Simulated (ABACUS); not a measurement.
The system is MnBr2.

```
CELL_PARAMETERS angstrom
3.82000 0.00000 0.00000
-1.91000 3.30822 0.00000
0.00000 0.00000 6.19000
ATOMIC_POSITIONS crystal
Br 0.66667 0.33333 0.75000
Br 0.33333 0.66667 0.25000
Mn 0.00000 0.00000 0.00000
```

```yaml
Program: ABACUS 3.10.1
Task: single point
Functional: PBE
Potentials_or_basis: PseudoDojo NC SR 0.4.1 PBE standard
Cutoff: 1320 eV
Density_cutoff: 5279 eV
Basis: plane waves
k_mesh: 8 × 8 × 5
Occupations: fermi-dirac, width 0.05 eV
Spin: collinear spin, ferromagnetic start
Starting_moments: "[0.0, 0.0, 4.0] μB"
```

On this cell: pressure 1.3 GPa; largest force 0.209 eV/Å; net moment 5.00 μB per cell; band gap on the k mesh 1.57 eV, indirect (least direct gap 1.65 eV).

The same run follows on a disturbed copy (atoms moved at random, drawn with an rms of 0.05 Å):

```
Br Mn
1.0
     3.82000    0.00000    0.00000
    -1.91000    3.30822    0.00000
     0.00000    0.00000    6.19000
Br Mn
2 1
Direct
  0.66800 0.34008 0.75358
  0.34828 0.68237 0.24341
  0.99953 0.99241 0.99940
```

**Question.** What does the disturbed cell give?

**Answer.** The energy moves by -0.2 meV/atom; pressure 2.0 GPa; largest force 0.165 eV/Å; net moment 5.00 μB per cell; band gap on the k mesh 1.52 eV, indirect (least direct gap 1.60 eV).

Forces in eV/Å, atoms in the order of the input:
```
Br   0.037 -0.052  0.009
Br  -0.040 -0.106  0.038
Mn   0.003  0.158 -0.047
```

Stress tensor (GPa, compression positive):
```
 2.06  0.02 -0.20
 0.02  2.03 -0.13
-0.20 -0.13  2.06
```

Caveats: an odd mesh through Γ misses points on the zone boundary, where band edges often lie; the cell's inner coordinates are idealised or old, which leaves forces on the atoms; this functional lacks dispersion, which binds the layers, so the pressure and a relaxed spacing across them are unreliable (some runs).

Run times: of two timed runs behind this (PBE single point; inputs of 3 atoms), the shorter took 82 s of wall time and the longer 3.9 min, on 4 MPI ranks of AMD EPYC 7R13 (Zen 3). Launch command: `OMP_NUM_THREADS=1 mpirun -np 4 abacus > log`. The hosts were shared, so the times are rough.
